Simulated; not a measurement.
The system is CoNiO2.

```
Ni Co O
1.0
     3.01433    0.00000    0.00000
     0.00000    3.01433    0.00000
     0.00000    0.00000    4.22229
Ni Co O
1 1 2
Direct
  0.00000 0.00000 0.00000
  0.50000 0.50000 0.50000
  0.00000 0.00000 0.50000
  0.50000 0.50000 0.00000
```

The cell comes from a database or a generator and needn't be the stable form of this composition.

Base run:

| Property | Result |
| --- | --- |
| Program | unnamed code |
| Functional | PBEsol |
| Potentials or basis | all-electron LAPW, scalar-relativistic |
| Cutoff | 369 eV |
| Density cutoff | 1474 eV |
| Basis error allowed | 0.001 eV/atom |
| k mesh | 9 × 9 × 6 |
| Occupations | fermi-dirac, width 0.05 eV |
| Spin | collinear spin, ferromagnetic start |
| Starting moments | [1.0, 2.0, 0.0, 0.0] μB |

Its results: pressure -11.9 GPa; net moment 4.56 μB per cell; site moments Ni +1.39; Co +2.53; O +0.31, +0.29 μB.

Q: After a change of settings the same cell gave: pressure -22.3 GPa; net moment 3.62 μB per cell; site moments Ni +0.68; Co +2.46; O +0.26, +0.19 μB. Which change was it?
A. functional from PBEsol to LDA; basis error allowed from 0.001 eV/atom to 0.002 eV/atom
B. basis error allowed from 0.001 eV/atom to 0.002 eV/atom
C. functional from PBEsol to r2SCAN; basis error allowed from 0.001 eV/atom to 0.002 eV/atom

A: A.

Not every run made on this cell is shown here.

Run times: 4 timed runs behind this (inputs of 4 atoms) needed 27 s to 8.8 min of wall time each, on 4 threads of various Arm Neoverse and Intel Xeon processors. Among them: LDA band structure, 35 s; PBEsol single point, 46 s; r2SCAN band structure, 8.8 min. This isn't a like-for-like benchmark. The hosts were shared, and the program was a development build.
